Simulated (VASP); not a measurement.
Here is a VASP 6.6.1 calculation.

The input INCAR:

```
PREC = Accurate ; ENCUT = 520
EDIFF = 1E-6 ; ISMEAR = 0
SIGMA = 0.1 ; LREAL = F
LASPH = T ; NELM = 100
ALGO = Fast ; ISIF = 2
LWAVE = F ; LCHARG = T
GGA = PE ; LELF = T
LVHAR = T ; NBANDS = 15
```

KPOINTS

```
Automatic mesh
0
Gamma
  14 14 14
```

The input POSCAR:

```
ScAs
1.0
    0.0000000000      2.7419932504      2.7419932504
    2.7419932504      0.0000000000      2.7419932504
    2.7419932504      2.7419932504      0.0000000000
Sc As
1 1
Direct
    0.0000000000      0.0000000000      0.0000000000
    0.5000000000      0.5000000000      0.5000000000
```

Potentials or basis: VASP PAW PBE potentials, release 64 (Sc_sv, As).

Run with:

```console
$ cat potpaw_PBE.64/Sc_sv/POTCAR potpaw_PBE.64/As/POTCAR > POTCAR
$ mpirun -np 1 vasp_std > vasp.out
```

Task: Estimate the pressure.

Result: 0.3 GPa.

Task: Predict the band gap on the k mesh.

Result: None (metal or under the smearing width).

Time and hardware: the PBE single point behind this (2 atoms in its input) took 58 s of wall time on one MPI rank of AMD EPYC 9R45 (Zen 5). The host was shared with other jobs.
